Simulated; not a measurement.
AgPt$_{3}$, DFT, PBE, all-electron LAPW, scalar-relativistic, run on 1 thread of Intel(R) Xeon(R) Processor @ 2.50GHz (Skylake/Cascade Lake) on a shared host.

The geometry is COD entry 1509516, unchecked; take it as a test cell. It is an old determination, and later ones may differ. The listed cell was then made from it by scaling, straining or moving an atom.

Command: `dft run input.yaml --threads 1 --pin off --max-ram 4096MiB --backend cpu --events-out ev --progress --plain --runs-dir out`

```yaml
crystal:
  lattice:
    - [3.9258285673, 0.0, 0.0]
    - [0.0, 3.9258285673, 0.0]
    - [0.0, 0.0, 3.9258285673]
  atoms:
    - { symbol: Ag, position: [0.0, 0.0, 0.0] }
    - { symbol: Pt, position: [0.0, 0.5, 0.5] }
    - { symbol: Pt, position: [0.5, 0.0, 0.5] }
    - { symbol: Pt, position: [0.5, 0.5, 0.0] }
kpoints:
  mp_grid: { grid: [9, 9, 9] }
scf:
  occupations: { method: fermi_dirac, width: 0.08 }
hamiltonian:
  xc: pbe
  pseudopotentials: { kind: all_electron, lapw: { basis_error: 0.0005 } }
output:
  forces: true
  stress: true
  eigenvalues: true
```

**Question.** How large is the problem that the program sets up?

**Answer.** 35 irreducible k-points, 691 plane waves at Γ, 93 bands.

**Question.** Estimate the wall time and the peak memory.

**Answer.** 3.1 min of wall time for 12 SCF iterations, with a peak of 0.81 GiB. Times on shared machines scatter by tens of per cent.

**Question.** And the same cell and mesh by frozen-core PAW, asked for forces, stress, eigenvalues, efg, on the same hardware?

**Answer.** 14 s, peak memory 0.46 GiB.
